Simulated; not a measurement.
A surface is cut from this relaxed crystal of TiAl:

```cif
data_structure
_symmetry_space_group_name_H-M 'P4/mmm'
_symmetry_Int_Tables_number 123
_cell_length_a 2.8106
_cell_length_b 2.8106
_cell_length_c 4.0650
_cell_angle_alpha 90.000
_cell_angle_beta 90.000
_cell_angle_gamma 90.000
_cell_volume 32.11
loop_
_atom_site_label
_atom_site_type_symbol
_atom_site_symmetry_multiplicity
_atom_site_Wyckoff_symbol
_atom_site_fract_x
_atom_site_fract_y
_atom_site_fract_z
_atom_site_occupancy
Ti1 Ti 1 a 0.00000 0.00000 0.00000 1
Al1 Al 1 d 0.50000 0.50000 0.50000 1
```

Miller indices refer to the conventional cell of P4/mmm (No. 123), a = 2.811 Å, b = 2.811 Å, c = 4.065 Å, α = 90.00°, β = 90.00°, γ = 90.00°.

The (001) slab of 5 planes, 8.1 Å thick with 15 Å of vacuum as cut; outer planes Ti (top) and Ti (bottom).

Theory: DFT r2SCAN, scalar-relativistic, plane waves, PAW. Plane waves to 500 eV, a k mesh through Γ of 12×12×1 on the computed 5-atom cell and Gaussian smearing (0.10 eV); no spin polarisation. A dipole correction removes the field between periodic images along c.

The slab isn't stoichiometric (Ti3Al2), so its surface energy depends on the chemical potentials; it is given with the excess atoms taken from the element's standard state, a limit at which the compound may itself be unstable, so the figure can be too low.

With the atoms at the bulk's places:

```json
{
  "Surface energy with the excess atoms taken from the elements": "2.45 J/m²",
  "Work function": "4.48 eV"
}
```

Task: What changes when all atoms relax within this surface cell and its symmetry?

Result: The energy falls by 0.027 J/m² a face, and the largest move is 0.07 Å.

* Surface energy with the excess atoms taken from the elements: 2.42 J/m²
* Work function: 4.55 eV

```csv
plane (bottom to top),atoms,"spacing to next, bulk (Å)",relaxed (Å),change (%)
1,Ti,2.033,1.950,-4.0
2,Al,2.033,2.045,+0.6
3,Ti,2.033,2.045,+0.6
4,Al,2.033,1.950,-4.0
5,Ti,,,
```

Run times: 6 of the runs behind this took 4.1 s to 5 min of wall time each (median 46 s), on 1 to 4 threads of Arm Neoverse N1 (where recorded). Of these: r2SCAN single point (2 runs, 2 to 5 atoms), 17 to 76 s each on one thread; r2SCAN cell relaxation (2 atoms), 1.8 min on one thread; r2SCAN relaxation (5 atoms), 5 min on one thread. Launch command of the longest: `dft run input.yaml --threads 1 --pin off --max-ram 2560MiB --backend cpu --events-out ev --progress --plain --runs-dir out`. Each time covers all that its run computed. Some hosts were shared with other jobs. The program was a development build.
